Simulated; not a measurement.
# CaSb2 (P2_1/m)

Level of theory: DFT r2SCAN, scalar-relativistic, plane waves, PAW.

Plane waves to 500 eV, a k mesh through Γ of 8×8×4 on the computed 6-atom cell and Gaussian smearing (0.10 eV); no spin polarisation.

The structure is relaxed at this level of theory with its symmetry kept. Whether it is the stable form of this composition wasn't checked.

The structure is monoclinic, space group P2_1/m (No. 11). The conventional cell has a = 4.755 Å, b = 4.197 Å, c = 9.080 Å, α = 90.00°, β = 103.68°, γ = 90.00°. Around Ca (site symmetry m) lie 9 Sb at 3.26 to 3.46 Å. Sb (site symmetry m) has 4 Sb at 2.92 to 3.48 Å and 4 Ca at 3.32 to 3.40 Å as nearest neighbours. Sb (site symmetry m) has 2 Sb at 2.94 Å and 4 Ca at 3.26 to 3.34 Å as nearest neighbours.

* Volume per atom: 29.34 Å³
* Formation energy from the elements' standard states (uncorrected): -0.723 eV/atom
* Generalised Kohn–Sham band gap: none (metal)
* Density of states at the Fermi level: 0.73 states/eV per cell
* Löwdin character within 0.5 eV of the Fermi level: Sb 5p 75 %, Sb 5s 7 %, unprojected 16 %
* Bader charges (e): Ca (2 in the cell) 1.40, Sb (2 in the cell) -0.58, Sb (2 in the cell) -0.82

Spin-orbit coupling is left out, which matters for the bands of heavy elements.

Cost: 1 run of about 11 core-minutes, on AMD EPYC (Zen 3) (shared hosts).